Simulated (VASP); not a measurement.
**TiNb: equation of state with PBE**

TiNb:

```
CELL_PARAMETERS angstrom
1.64100 -2.31805 0.00000
1.64100 2.31805 0.00000
0.00000 0.00000 4.64595
ATOMIC_POSITIONS crystal
Nb 0.00000 0.00000 0.00000
Ti 0.50000 0.50000 0.50000
```

The cell comes from a database or a generator and needn't be the stable form of this composition.

```yaml
Program: VASP 6.6.1
Task: equation of state
Functional: PBE
Potentials_or_basis: VASP PAW PBE potentials, release 64 (Nb_sv, Ti_sv)
Cutoff: 520 eV
k_mesh: 10 × 10 × 6
Occupations: fermi-dirac, width 0.05 eV
Spin: no spin polarisation
```

- Equilibrium volume: 17.57 Å³/atom
- Bulk modulus at fixed shape and positions: 136 GPa
- Pressure derivative of the bulk modulus: 3.5

Energy against volume, from the lowest point:
| volume (Å³/atom) | energy (meV/atom) |
| --- | --- |
| 16.612 | 23.94 |
| 16.966 | 9.11 |
| 17.319 | 1.32 |
| 17.673 | 0.00 |
| 18.026 | 4.56 |
| 18.380 | 14.51 |
| 18.733 | 29.37 |

All runs of the series together: 6.1 min on 1 thread of AMD EPYC 9R45 96-Core Processor (Zen 5), on a shared host.

Caveat: the cell was scaled at fixed shape and fractional positions, which overstates the stiffness of a crystal with free parameters, most of all of layers and chains.
